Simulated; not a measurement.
## A vibration from a frozen displacement in ZrSi

Level of theory: DFT PBEsol, scalar-relativistic, plane waves, PAW. Cutoff 420 eV, Γ-centred 14×14×12 k-points, Gaussian smearing of 0.15 eV. No spin polarisation. Energies are free energies at this smearing, counted from the undisturbed cell; pressure is positive in compression.

Zero of the scan (relaxed at this level; it needn't be the usual structure):

```
Zr Si
1.0
     1.86515   -4.94054    0.00000
     1.86515    4.94054    0.00000
     0.00000    0.00000    3.74170
Zr Si
2 2
Direct
  0.35475 0.64525 0.75000
  0.64525 0.35475 0.25000
  0.07858 0.92142 0.75000
  0.92142 0.07858 0.25000
```

Atom 1 (Zr) is moved by x along the Cartesian unit vector (0.000, 1.000, 0.000); the cell and all other atoms stay fixed. The cell's volume is 68.96 Å³; the moved atoms weigh 91.224 u together and the others 147.394 u.

| x (Å) | ΔE (meV/cell) | total force on the moved atoms along the move (eV/Å) | pressure (GPa) |
| --- | --- | --- | --- |
| -0.1000 | 53.95 | 1.0659 | 0.6812 |
| -0.0333 | 6.01 | 0.3638 | 0.1559 |
| 0.0000 | 0.00 | -0.0049 | 0.0134 |
| 0.0667 | 26.08 | -0.7874 | -0.0208 |

Q: What frequency belongs to this motion?

A: The force constant is k = −dF/dx = 11.292 eV/Å², from the parabola through x = -0.0333, 0 and 0.0667. In every cell the moved atoms swing against the rest, so the mass is μ = m₁m₂/(m₁ + m₂) = 56.349 u, and ν̃ = 521.5 cm⁻¹ × √(|k|/μ) = 233 cm⁻¹. The pattern needn't be a normal mode: ν̃² is then a weighted mean of the squared nonzero frequencies at the zone centre of this cell, so it lies between the lowest and the highest of them.

Q: How far does the harmonic law reach?

A: At x = -0.100 Å, kx²/2 = 56.46 meV against the computed 53.95 meV (-4.5 %): the well is still close to harmonic there.

In a metal these slopes depend on the k mesh and the smearing.

Cost: 4 runs of about 3.8 core-minutes in all, on Arm Neoverse V1 (shared hosts).